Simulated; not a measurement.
## MoS2: the effect of functional

MoS2:

```xyz
3
Lattice="3.2058 0.0000 0.0000 -1.6029 2.7763 0.0000 0.0000 0.0000 6.2701" Properties=species:S:1:pos:R:3 pbc="T T T"
Mo    0.0000    0.0000    3.1351
S     1.6029    0.9254    4.6692
S     0.0000    1.8509    1.6009
```

Measurements of this composition are mostly on another form, of space group No. 194.

The cell isn't the ideal one: volume scaled by 0.98.

Alike in all runs:

```yaml
Program: an electronic-structure code
Task: single point
Potentials_or_basis: all-electron LAPW, scalar-relativistic
Cutoff: 242 eV (chosen from the basis error)
Basis_error_allowed: 0.002 eV/atom
k_mesh: 9 × 9 × 4
Occupations: fermi-dirac, width 0.05 eV
Spin: no spin polarisation
```

```tsv
functional	pressure (GPa)	largest force (eV/Å)
LDA	-3.3	0.17
PBEsol	-0.8	0.35
r2SCAN	?	?
```

Problem. What does the run with functional r2SCAN give?

Solution. Pressure 2.9 GPa; largest force 0.41 eV/Å.

Caveats: this functional lacks dispersion, which binds the layers, so the pressure and a relaxed spacing across them are unreliable (some runs).

Wall times with 3 atoms in the input: LDA single point, 7.7 s on 2 threads of Arm Neoverse V2; PBEsol single point, 8.8 s on 2 threads of Arm Neoverse V1; r2SCAN single point, 10 s on 2 threads of Arm Neoverse V2. This isn't a like-for-like benchmark. The hosts were shared with other jobs. The program was a development build.
